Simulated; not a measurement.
## Na2MgPb, single run

Input:

```yaml
crystal:
  lattice:
    - [5.170338, 0.0, 0.0]
    - [-2.585169, 4.477644, 0.0]
    - [0.0, 0.0, 10.291097]
  atoms:
    - { symbol: Na, position: [0.3333, 0.6667, 0.5808] }
    - { symbol: Na, position: [0.6666, 0.3333, 0.0808] }
    - { symbol: Na, position: [0.3333, 0.6667, 0.9192] }
    - { symbol: Na, position: [0.6667, 0.3334, 0.4192] }
    - { symbol: Mg, position: [0.0, 0.0, 0.25] }
    - { symbol: Mg, position: [0.0, 0.0, 0.75] }
    - { symbol: Pb, position: [0.3333, 0.6667, 0.25] }
    - { symbol: Pb, position: [0.6666, 0.3333, 0.75] }
  symmetry: { tolerance: 0.0003 }
kpoints:
  mp_grid: { grid: [4, 4, 2], shift: [0, 0, 0] }
magnetization:
  spin_polarized: false
scf:
  occupations: { method: fermi_dirac }
  max_iter: 3
hamiltonian:
  pseudopotentials: { kind: paw }
  xc: r2scan
basis:
  ecutwfc: 500
output:
  forces: true
  stress: true
  eigenvalues: true
```

Launch command:

```bash
dft run input.yaml --threads 1 --pin off --max-ram 2560MiB --backend cpu --events-out ev --progress --plain --runs-dir out
```

Origin of the cell: a database entry, scaled a little.

The smearing width isn't typed, so it takes its default of 0.1 eV.

Output (shortened):

```
SCF iter   1: F=—  HF=-33650.768388 eV  Δρ=7.96e-3  dr2=1.59e-1  dr2_τ=2.18e-2
SCF iter   2: F=—  HF=-33650.756019 eV  Δρ=3.13e-3  dr2=3.91e-2  dr2_τ=1.38e-3
SCF iter   3: F=—  HF=-33650.752871 eV  Δρ=7.16e-4  dr2=3.24e-3  dr2_τ=4.95e-5
Error: did not converge after 3 iterations: dr2 = 3.24e-3 (threshold 1.00e-7), under the density mixer `msr1`, which `scf.mixing.algorithm: auto` chose by the deck's other keys (type `scf.mixing.algorithm: msr1` to keep it); […]
```

**Question.** What went wrong?

**Answer.** It holds too few SCF iterations: `scf.max_iter` typed as 3. No converged result was reached.

It ran for 6.1 s of wall time on 1 CPU thread(s) of a shared host, from the program's own first density.
